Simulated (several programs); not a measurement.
**Many methods on one cell: BeSe (F-43m)**

Measured values to be reproduced:
- volume: 16.96 Å³ an atom (from the lattice constants; cubic lattice parameter; 300 K; a printed reference work on superconducting materials and general properties of semiconductors)

A 2-atom cell of BeSe started from a crystallographic database, relaxed with r2SCAN in the unnamed code, was computed with several methods. It is cubic, F-43m (No. 216); conventional cell a = 5.162 Å, 17.19 Å³ an atom. Around Be lie 4 Se at 2.24 Å; around Se lie 4 Be at 2.24 Å. Calculated for a static, non-magnetic cell.

```cif
data_structure
_symmetry_space_group_name_H-M 'F-43m'
_symmetry_Int_Tables_number 216
_cell_length_a 5.1621
_cell_length_b 5.1621
_cell_length_c 5.1621
_cell_angle_alpha 90.000
_cell_angle_beta 90.000
_cell_angle_gamma 90.000
_cell_volume 137.55
loop_
_atom_site_label
_atom_site_type_symbol
_atom_site_symmetry_multiplicity
_atom_site_Wyckoff_symbol
_atom_site_fract_x
_atom_site_fract_y
_atom_site_fract_z
_atom_site_occupancy
Be1 Be 4 a 0.00000 0.00000 0.00000 1
Se1 Se 4 d 0.25000 0.25000 0.75000 1
```

Gaps and times are for a single point on this cell; volume and bulk modulus come from each method's own relaxation or energy curve at fixed shape. Times are rough, from shared hosts (Arm Neoverse V1; Intel Xeon Platinum 8259CL CPU @ 2.50GHz; NVIDIA H100 80GB HBM3). Each method has its own mesh and cell size. PM6 (MOPAC), PM7 (MOPAC), GFN1-xTB (tblite), GFN2-xTB (tblite) treat a cluster of cells at its zone centre, which samples few k points: where these miss a band edge, the gap comes out too large for that reason alone. Gaps from k meshes are read at a limited set of points (mesh, symmetry points, PBE's band edges), so each method's own least gap may be somewhat smaller. xTB and the PM methods were fitted mostly to molecules, and can miss a solid's gap by electronvolts. Minimal bases can be far off for gaps. PBE/DZVP lies far from plane-wave PBE here, an effect of basis or sampling. Times of the plane-wave ladder aren't listed, since it ran on unlike processors and cards. GLLB-SC's gap includes the derivative discontinuity. G0W0 is at finite bands, cutoff and mesh. d marks a direct gap, i an indirect one (no mark: not told apart), a dash a value that wasn't computed or didn't pass its checks.

```json
{"method": "PBEsol", "kind": "semilocal", "gap (eV)": "–", "own volume (Å³/atom)": "16.86", "bulk modulus (GPa)": "–", "atoms computed": "2", "processor time": "–"}
{"method": "light PBE (260 eV and a coarse mesh)", "kind": "light plane-wave", "gap (eV)": "2.66 i", "own volume (Å³/atom)": "–", "bulk modulus (GPa)": "–", "atoms computed": "2", "processor time": "0.73 s"}
{"method": "LDA", "kind": "semilocal", "gap (eV)": "2.50 i", "own volume (Å³/atom)": "16.40", "bulk modulus (GPa)": "–", "atoms computed": "2", "processor time": "–"}
{"method": "PM6 (MOPAC)", "kind": "semi-empirical", "gap (eV)": "2.77", "own volume (Å³/atom)": "–", "bulk modulus (GPa)": "–", "atoms computed": "cluster", "processor time": "–"}
{"method": "PBE", "kind": "semilocal", "gap (eV)": "2.66 i", "own volume (Å³/atom)": "17.35", "bulk modulus (GPa)": "75", "atoms computed": "2", "processor time": "–"}
{"method": "PM7 (MOPAC)", "kind": "semi-empirical", "gap (eV)": "3.58", "own volume (Å³/atom)": "18.19", "bulk modulus (GPa)": "77", "atoms computed": "cluster", "processor time": "–"}
{"method": "PBE/single zeta (GPAW)", "kind": "small basis", "gap (eV)": "3.03 d", "own volume (Å³/atom)": "–", "bulk modulus (GPa)": "–", "atoms computed": "2", "processor time": "–"}
{"method": "GFN1-xTB (tblite)", "kind": "tight binding", "gap (eV)": "1.56", "own volume (Å³/atom)": "17.06", "bulk modulus (GPa)": "89", "atoms computed": "cluster", "processor time": "–"}
{"method": "r2SCAN", "kind": "semilocal", "gap (eV)": "3.12 i", "own volume (Å³/atom)": "17.19", "bulk modulus (GPa)": "80", "atoms computed": "2", "processor time": "–"}
{"method": "PBE/SZV (CP2K)", "kind": "small basis", "gap (eV)": "3.54 d", "own volume (Å³/atom)": "–", "bulk modulus (GPa)": "–", "atoms computed": "2", "processor time": "–"}
{"method": "GFN2-xTB (tblite)", "kind": "tight binding", "gap (eV)": "6.02", "own volume (Å³/atom)": "–", "bulk modulus (GPa)": "–", "atoms computed": "cluster", "processor time": "–"}
{"method": "GLLB-SC (GPAW)", "kind": "model potential", "gap (eV)": "4.24", "own volume (Å³/atom)": "–", "bulk modulus (GPa)": "–", "atoms computed": "2", "processor time": "–"}
{"method": "PBE/DZVP (CP2K)", "kind": "small basis", "gap (eV)": "3.53 i", "own volume (Å³/atom)": "–", "bulk modulus (GPa)": "–", "atoms computed": "2", "processor time": "–"}
{"method": "PBE+SOC", "kind": "semilocal", "gap (eV)": "2.51 i", "own volume (Å³/atom)": "–", "bulk modulus (GPa)": "–", "atoms computed": "2", "processor time": "–"}
{"method": "G0W0@LDA (140 eV screening cutoff)", "kind": "many-body", "gap (eV)": "3.69", "own volume (Å³/atom)": "–", "bulk modulus (GPa)": "–", "atoms computed": "2", "processor time": "–"}
{"method": "G0W0@r2SCAN (180 eV screening cutoff)", "kind": "many-body", "gap (eV)": "4.05", "own volume (Å³/atom)": "–", "bulk modulus (GPa)": "–", "atoms computed": "2", "processor time": "–"}
{"method": "G0W0@PBE (260 eV screening cutoff)", "kind": "many-body", "gap (eV)": "3.92", "own volume (Å³/atom)": "–", "bulk modulus (GPa)": "–", "atoms computed": "2", "processor time": "–"}
{"method": "LC-ωPBE", "kind": "hybrid", "gap (eV)": "8.02 i", "own volume (Å³/atom)": "–", "bulk modulus (GPa)": "–", "atoms computed": "2", "processor time": "–"}
{"method": "G0W0@HSE06 (180 eV screening cutoff)", "kind": "many-body", "gap (eV)": "4.20", "own volume (Å³/atom)": "–", "bulk modulus (GPa)": "–", "atoms computed": "2", "processor time": "–"}
{"method": "PBE0", "kind": "hybrid", "gap (eV)": "4.17 i", "own volume (Å³/atom)": "–", "bulk modulus (GPa)": "–", "atoms computed": "2", "processor time": "–"}
{"method": "HSE06", "kind": "hybrid", "gap (eV)": "3.49 i", "own volume (Å³/atom)": "17.05", "bulk modulus (GPa)": "–", "atoms computed": "2", "processor time": "–"}
{"method": "Hartree-Fock", "kind": "exact exchange", "gap (eV)": "9.40 i", "own volume (Å³/atom)": "–", "bulk modulus (GPa)": "–", "atoms computed": "2", "processor time": "–"}
{"method": "G0W0@PBE0 (180 eV screening cutoff)", "kind": "many-body", "gap (eV)": "4.38", "own volume (Å³/atom)": "–", "bulk modulus (GPa)": "–", "atoms computed": "2", "processor time": "–"}
{"method": "DDH-PBE0", "kind": "hybrid", "gap (eV)": "3.66 i", "own volume (Å³/atom)": "–", "bulk modulus (GPa)": "–", "atoms computed": "2", "processor time": "–"}
{"method": "HSE06+SOC", "kind": "hybrid", "gap (eV)": "3.34 i", "own volume (Å³/atom)": "–", "bulk modulus (GPa)": "–", "atoms computed": "2", "processor time": "–"}
```

Against HSE06 (3.49 eV) and with closed or daggered gaps left aside, the nearest gap at the points sampled is that of PBE/DZVP (CP2K) (+0.04 eV) and the farthest that of Hartree-Fock (+5.91 eV). HSE06 is only a yardstick of convenience, and nearness to it can be luck.

Volumes against r2SCAN's: PBEsol -1.9 %, LDA -4.6 %, PBE +0.9 %, PM7 (MOPAC) +5.8 %, GFN1-xTB (tblite) -0.8 %, HSE06 -0.8 %.

Comparison with experiment:
- Volume, measured 16.96 Å³ an atom: PBEsol -0.6 %, LDA -3.3 %, PBE +2.3 %, PM7 (MOPAC) +7.2 %, GFN1-xTB (tblite) +0.6 %, r2SCAN +1.4 %, HSE06 +0.5 %.
The calculations are for a static lattice; samples hold vibrations, temperature and, in optical gaps, excitons. A measured value is shown where most reports agree with it, and only for the quantities listed.

Only the rows marked +SOC include spin-orbit coupling.
